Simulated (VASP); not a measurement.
# Mg3ZnO4 (Cmmm) in VASP: further runs, part 2 of 2

VASP 6.6.1. Earlier steps stand in the parts before.

### Step 3. Relaxation of cell and atoms, PBE

This run uses another cell than the first one, of 9.79 Å³/atom, 1.003 times its volume.

INCAR reads:

```
PREC = Accurate ; ENCUT = 600
EDIFF = 1E-6 ; ISMEAR = 0
SIGMA = 0.02 ; LREAL = F
LASPH = T ; NELM = 100
ALGO = Fast ; ISIF = 3
LWAVE = F ; LCHARG = F
GGA = PE ; IBRION = 2
NSW = 100 ; EDIFFG = -0.005
```

KPOINTS reads:

```
regular mesh
0
Gamma
  6 6 8
```

POSCAR reads:

```
Mg3ZnO4
1.0
    3.0230020000     -4.2767070000      0.0000000000
    3.0230020000      4.2767070000      0.0000000000
    0.0000000000      0.0000000000      3.0280760000
Mg Zn O
3 1 4
Direct
    0.5000000000      0.5000000000      0.0000000000
    0.0000000000      0.5000000000      0.5000000000
    0.5000000000      0.0000000000      0.5000000000
    0.0000000000      0.0000000000      0.0000000000
    0.2531770000      0.7468230000      0.0000000000
    0.7440740000      0.7440740000      0.5000000000
    0.2559260000      0.2559260000      0.5000000000
    0.7468230000      0.2531770000      0.0000000000
```

Potentials or basis: VASP PAW PBE potentials, release 64 (Mg, Zn, O).

Run with:

```
> cat potpaw_PBE.64/Mg/POTCAR potpaw_PBE.64/Zn/POTCAR potpaw_PBE.64/O/POTCAR > POTCAR
> mpirun -np 1 vasp_std > vasp.out
```

OUTCAR:

```text
PREC = Accurate
   ENCUT = 600
   EDIFF = 1E-6
   ISMEAR = 0
   LREAL = F
   LASPH = T
   NELM = 100
   ISIF = 3
   GGA = PE
   IBRION = 2
   NSW = 100
   EDIFFG = -0.005

 ion  position               nearest neighbor table
   1  0.500  0.500  0.000-   5 2.11   8 2.11   7 2.11   6 2.11   6 2.11   7 2.11   4 3.02   4 3.02
                             3 3.02   3 3.02   2 3.02   3 3.02   3 3.02   2 3.02   2 3.02   2 3.02
   2  0.000  0.500  0.500-   6 2.14   7 2.14   5 2.14   8 2.14   5 2.14   8 2.14   3 3.02   3 3.02
                             4 3.02   1 3.02   4 3.02   4 3.02   4 3.02   1 3.02   1 3.02   1 3.02
   3  0.500  0.000  0.500-   6 2.14   7 2.14   5 2.14   8 2.14   5 2.14   8 2.14   2 3.02   2 3.02
                             4 3.02   1 3.02   4 3.02   1 3.02   1 3.02   4 3.02   4 3.02   1 3.02
   4  0.000  0.000  0.000-   6 2.16   7 2.16   6 2.16   7 2.16   5 2.17   8 2.17   1 3.02   1 3.02
                             3 3.02   2 3.02   3 3.02   2 3.02   2 3.02   3 3.02   3 3.02   2 3.02
   5  0.253  0.747  0.000-   1 2.11   2 2.14   3 2.14   2 2.14   3 2.14   4 2.17
   6  0.744  0.744  0.500-   1 2.11   1 2.11   3 2.14   2 2.14   4 2.16   4 2.16
   7  0.256  0.256  0.500-   1 2.11   1 2.11   3 2.14   2 2.14   4 2.16   4 2.16
   8  0.747  0.253  0.000-   1 2.11   2 2.14   3 2.14   2 2.14   3 2.14   4 2.17

  LATTYP: Found a base centered orthorhombic cell.
 ALAT       =     6.0460040000
 B/A-ratio  =     1.4147218560
 C/A-ratio  =     0.5008392320

  Lattice vectors:

 A1 = (   3.0230020000,  -4.2767070000,   0.0000000000)
 A2 = (   3.0230020000,   4.2767070000,   0.0000000000)
 A3 = (   0.0000000000,   0.0000000000,   3.0280760000)

Analysis of symmetry for initial positions (statically):
=====================================================================
 Subroutine PRICEL returns:
 Original cell was already a primitive cell.

 Routine SETGRP: Setting up the symmetry group for a
 base centered orthorhombic supercell.

 Subroutine GETGRP returns: Found  8 space group operations
 (whereof  8 operations were pure point group operations)
 out of a pool of  8 trial point group operations.

[... 159 lines left out ...]
 RMM-DIIS sequential band-by-band and
 Gauss-broadening in eV      SIGMA  =   0.02
  energy-cutoff  :      600.00
  volume of cell :       78.30
 maximum number of plane-waves:      2640
 NGX is ok and might be reduce to    42
   NGX = 21   NGY = 21   NGZ = 13

--------------------------------------- Ionic step        1  -------------------------------------------

 number of electron      42.0000019 magnetization

 Free energy of the ion-electron system (eV)
  ---------------------------------------------------
  ext. energy  EPLUGINS =         0.00000000
  ---------------------------------------------------
  free energy    TOTEN  =       -44.40689681 eV

  energy without entropy =      -44.40689681  energy(sigma->0) =      -44.40689681

------------------------ aborting loop because EDIFF is reached ----------------------------------------

  FORCE on cell =-STRESS in cart. coord.  units (eV):
  Direction    XX          YY          ZZ          XY          YZ          ZX
  --------------------------------------------------------------------------------------
  -------------------------------------------------------------------------------------
  Total       -0.4987693     -0.4939982     -0.4873808      0.0000000      0.0000000      0.0000000
  in kB      -10.2062361    -10.1086049     -9.9731943      0.0000000      0.0000000      0.0000000
  external PRESSURE =     -10.0960117 kB  Pullay stress =       0.0000000 kB
[... 197 lines left out ...]
--------------------------------------- Ionic step        6  -------------------------------------------

 number of electron      42.0000019 magnetization

 Free energy of the ion-electron system (eV)
  ---------------------------------------------------
  ext. energy  EPLUGINS =         0.00000000
  ---------------------------------------------------
  free energy    TOTEN  =       -44.40867593 eV

  energy without entropy =      -44.40867593  energy(sigma->0) =      -44.40867593

 E-fermi :   3.0248     XC(G=0): -11.2538

 val. band max:        2.8927517201   @ k =   0.5000  -0.0000   0.0000
 cond. band min:       6.0721491713   @ k =   0.0000   0.0000   0.0000
 fundamental gap:      3.1793974512
 Fermi energy:         3.0248152648

 k-point     1 :       0.0000    0.0000    0.0000
  band No.  band energies     occupation
      1     -14.5923      2.00000
      2     -13.3868      2.00000
      3     -13.3135      2.00000
      4     -13.1368      2.00000
      5      -2.7340      2.00000
      6      -2.4718      2.00000
[... 685 lines left out ...]
     25      12.4818      0.00000
     26      13.6404      0.00000

 [... further k-points ...]

------------------------ aborting loop because EDIFF is reached ----------------------------------------

  FORCE on cell =-STRESS in cart. coord.  units (eV):
  Direction    XX          YY          ZZ          XY          YZ          ZX
  --------------------------------------------------------------------------------------
  -------------------------------------------------------------------------------------
  Total       -0.0073397     -0.0064611     -0.0066940      0.0000000      0.0000000      0.0000000
  in kB       -0.1512229     -0.1331207     -0.1379190      0.0000000      0.0000000      0.0000000
  external PRESSURE =      -0.1407542 kB  Pullay stress =       0.0000000 kB
[... 23 lines left out ...]
  FREE ENERGIE OF THE ION-ELECTRON SYSTEM (eV)
  ---------------------------------------------------
  free  energy   TOTEN  =       -44.4086759260 eV

  energy  without entropy=      -44.4086759260  energy(sigma->0) =      -44.40867593

 reached required accuracy - stopping structural energy minimisation
```

CONTCAR:

```text
Mg3ZnO4
   1.00000000000000
     3.0159851874669408   -4.2669503650110139    0.0000000000000000
     3.0159851874669408    4.2669503650110139    0.0000000000000000
     0.0000000000000000    0.0000000000000000    3.0212978125868792
  Mg              Zn              O
     3     1     4
Direct
     0.5000000000000000    0.5000000000000000    0.0000000000000000
     0.0000000000000000    0.5000000000000000    0.5000000000000000
     0.5000000000000000    0.0000000000000000    0.5000000000000000
     0.0000000000000000    0.0000000000000000    0.0000000000000000
     0.2532404028989742    0.7467595971010259    0.0000000000000000
     0.7439729129388126    0.7439729129388126    0.5000000000000000
     0.2560270870611874    0.2560270870611874    0.5000000000000000
     0.7467595971010259    0.2532404028989742    0.0000000000000000

  0.00000000E+00  0.00000000E+00  0.00000000E+00
  0.00000000E+00  0.00000000E+00  0.00000000E+00
  0.00000000E+00  0.00000000E+00  0.00000000E+00
  0.00000000E+00  0.00000000E+00  0.00000000E+00
  0.00000000E+00  0.00000000E+00  0.00000000E+00
  0.00000000E+00  0.00000000E+00  0.00000000E+00
  0.00000000E+00  0.00000000E+00  0.00000000E+00
  0.00000000E+00  0.00000000E+00  0.00000000E+00
```

It took 4.6 min on 1 thread of AMD EPYC 9R45 (Zen 5), shared host; peak memory 0.28 GiB.

Results:

* Free energy: -44.4087 eV
* Relaxed volume: 9.72 Å³/atom
* Relaxed cell: a = 5.225 Å, b = 5.225 Å, c = 3.021 Å, α = 90.00°, β = 90.00°, γ = 109.49°
* Space group after relaxing (to 0.05 Å): Cmmm (No. 65)
* Energy gained by relaxing: 0.2 meV/atom
* Ionic steps: 6
* Pressure after relaxing: 0.0 GPa
* Band gap on the k mesh: 3.18 eV, indirect (least direct gap 3.21 eV)

Forces on the atoms (eV/Å):
```
Mg   0.000  0.000  0.000
Mg   0.000  0.000  0.000
Mg   0.000  0.000  0.000
Zn   0.000  0.000  0.000
O    0.000 -0.002  0.000
O   -0.002  0.000  0.000
O    0.002  0.000  0.000
O    0.000  0.002  0.000
```

Step by step:
| step | energy change (eV) | largest force (eV/Å) | pressure (GPa) | volume (Å³) |
| --- | --- | --- | --- | --- |
| 1 | 0.0000 | 0.0085 | -1.01 | 78.30 |
| 2 | -0.0016 | 0.0070 | 0.32 | 77.60 |
| 3 | -0.0018 | 0.0074 | -0.02 | 77.75 |
| 4 | -0.0018 | 0.0079 | 0.04 | 77.74 |
| 5 | -0.0018 | 0.0016 | -0.08 | 77.77 |
| 6 | -0.0018 | 0.0022 | -0.01 | 77.76 |

Final structure:
```
Mg Zn O
1.0
     3.01599   -4.26695    0.00000
     3.01599    4.26695    0.00000
     0.00000    0.00000    3.02130
Mg Zn O
3 1 4
Direct
  0.50000 0.50000 0.00000
  0.00000 0.50000 0.50000
  0.50000 0.00000 0.50000
  0.00000 0.00000 0.00000
  0.25324 0.74676 0.00000
  0.74397 0.74397 0.50000
  0.25603 0.25603 0.50000
  0.74676 0.25324 0.00000
```

Levels at points of the mesh, in eV from the valence-band top:
| k point | band 17 | band 18 | band 19 | band 20 | band 21 | band 22 | band 23 | band 24 | band 25 | band 26 |
| --- | --- | --- | --- | --- | --- | --- | --- | --- | --- | --- |
| (0.00, 0.00, 0.00) | -0.37 | -0.37 | -0.36 | -0.15 | -0.04 | 3.18 | 6.90 | 7.11 | 7.92 | 9.50 |
| (0.50, 0.00, 0.00) | -0.98 | -0.70 | -0.70 | -0.04 | 0.00 | 5.34 | 6.20 | 8.66 | 8.86 | 10.66 |
| (0.50, 0.50, 0.00) | -1.17 | -0.92 | -0.89 | -0.80 | -0.15 | 5.84 | 7.29 | 8.38 | 8.91 | 10.82 |
| (0.00, 0.00, 0.50) | -2.02 | -1.65 | -1.35 | -0.91 | -0.02 | 7.29 | 8.22 | 9.81 | 10.68 | 10.82 |
| (0.50, 0.00, 0.50) | -1.52 | -1.39 | -1.29 | -0.81 | -0.47 | 7.06 | 8.42 | 8.83 | 9.67 | 10.29 |
| (0.50, 0.50, 0.50) | -1.62 | -0.90 | -0.81 | -0.02 | -0.01 | 6.30 | 6.84 | 7.14 | 9.32 | 9.57 |

### Step 4. Single point, PBE

This run uses another cell than the first one, of 9.79 Å³/atom, 1.003 times its volume.

INCAR reads:

```
SYSTEM = Mg3ZnO4
PREC     = Accurate       ! precision mode
ENCUT    = 520            ! plane-wave cutoff, eV
EDIFF    = 1E-7           ! SCF threshold, eV
ISMEAR   = 0              ! smearing method
SIGMA    = 0.1            ! smearing width, eV
LREAL    = .FALSE.        ! projectors in reciprocal space
LASPH    = .TRUE.         ! aspherical terms in the spheres
NELM     = 100            ! most SCF steps
ALGO     = Normal         ! electronic algorithm
ISIF     = 2              ! what is computed and relaxed
LWAVE    = .FALSE.        ! write WAVECAR
LCHARG   = .FALSE.        ! write CHGCAR
GGA      = PE             ! functional
NBANDS   = 31             ! bands
```

KPOINTS reads:

```
regular mesh
0
G
  4 4 6
  0 0 0
```

POSCAR is that of step 3.

Run with:

```
> cat potpaw_PBE.64/Mg/POTCAR potpaw_PBE.64/Zn/POTCAR potpaw_PBE.64/O/POTCAR > POTCAR
> mpirun -np 1 vasp_std > vasp.out
```

Run time: 41 s. Hardware: 1 thread of AMD EPYC 9R45 (Zen 5), shared host; peak memory 0.19 GiB.

It converged, with:

```
Free energy            : -44.3949 eV
Pressure               : -0.8 GPa
Largest force          : 0.008 eV/Å
Band gap on the k mesh : 3.13 eV, indirect (least direct gap 3.16 eV)
```

Forces on the atoms (eV/Å):
```
Mg   0.000  0.000  0.000
Mg   0.000  0.000  0.000
Mg   0.000  0.000  0.000
Zn   0.000  0.000  0.000
O    0.000 -0.007  0.000
O   -0.008  0.000  0.000
O    0.008  0.000  0.000
O    0.000  0.007  0.000
```

Levels at points of the mesh, in eV from the valence-band top:
| k point | band 19 | band 20 | band 21 | band 22 | band 23 | band 24 |
| --- | --- | --- | --- | --- | --- | --- |
| (0.00, 0.00, 0.00) | -0.35 | -0.14 | -0.03 | 3.13 | 6.87 | 7.08 |
| (0.50, 0.00, 0.00) | -0.68 | -0.04 | 0.00 | 5.29 | 6.15 | 8.62 |
| (0.50, 0.50, 0.00) | -0.88 | -0.79 | -0.14 | 5.80 | 7.23 | 8.33 |
| (0.00, 0.00, 0.50) | -1.34 | -0.90 | -0.02 | 7.24 | 8.18 | 9.75 |
| (0.50, 0.00, 0.50) | -1.27 | -0.81 | -0.47 | 7.02 | 8.38 | 8.79 |
| (0.50, 0.50, 0.50) | -0.80 | -0.02 | -0.01 | 6.25 | 6.81 | 7.11 |

### Step 5. Overview

```csv
task,cell,k mesh,cutoff (eV),smearing,gap on the mesh (eV),pressure (GPa),largest force (eV/Å)
single point,"Cmmm, 9.76 Å³/atom",6 × 6 × 8,520,gaussian 0.02 eV,3.16,-0.4,0.06
relaxation of cell and atoms,relaxed,6 × 6 × 8,600,gaussian 0.02 eV,3.18,0.0,-
single point,"Cmmm, 9.79 Å³/atom",4 × 4 × 6,520,gaussian 0.1 eV,3.13,-0.8,0.01
```

Alike in all rows: level PBE; potentials or basis VASP PAW PBE potentials, release 64 (Mg, Zn, O); no spin polarisation.

Total energies depend on the potentials used, so only differences within one code and one set of settings carry meaning.
